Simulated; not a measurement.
## How far is PAW off for Te2Rh?

```xyz
3
Lattice="3.9200 0.0000 0.0000 -1.9600 3.3948 0.0000 0.0000 0.0000 5.4100" Properties=species:S:1:pos:R:3 pbc="T T T"
Te    0.0000    2.2632    1.3525
Te    1.9600    1.1316    4.0575
Rh    0.0000    0.0000    0.0000
```

Atom numbers follow the list: Te1, Te2, Rh3.

The cell is COD entry 9009118, as deposited and not checked against the literature; nothing was relaxed. Its inner coordinates are ideal values, not refined ones.

Spin polarisation is left out, and whether a magnetic state lies lower isn't shown here.

Spin–orbit coupling is left out, though it moves levels of the heavy atoms by tenths of an eV or more.

Methods: DFT, PBE, PAW with the program's default frozen-core files, scalar-relativistic; DFT, PBE, all-electron PAW with datasets made for the crystal, scalar-relativistic; DFT, PBE, all-electron LAPW, scalar-relativistic.

For PAW: a Γ-centred 10×10×6 k mesh, Fermi–Dirac smearing of 0.08 eV, cutoff 420 eV, no spin polarisation. The crystal-made all-electron datasets (AE datasets) take a cutoff of 240 eV at this cell. LAPW targets a basis error of 0.5 meV/atom. The runs share mesh, smearing and spin set-up. Plane-wave (PAW) pressures include the program's estimate of the Pulay term.

Stress and pressure are positive in compression.

Levels count from the Fermi level.

```tsv
quantity	PAW	AE datasets	LAPW
pressure (GPa)	3.69	3.70	3.70
stress xx (GPa)	4.00	4.01	4.01
stress zz (GPa)	3.07	3.08	3.08
force on Te1, z (eV/Å)	0.365	0.366	0.366
highest filled level at L (eV)	-0.157	-0.157	-0.157
lowest empty level at L (eV)	1.626	1.627	1.627
highest filled level at Γ (eV)	-1.134	-1.133	-1.133
lowest empty level at Γ (eV)	0.513	0.511	0.511
highest filled level at K (eV)	-0.660	-0.659	-0.659
lowest empty level at K (eV)	0.857	0.857	0.857
```

Cost: 3 timed runs behind this (inputs of 3 atoms) took 29 to 77 s of wall time each, on one thread (processor not recorded). The program was a development build.
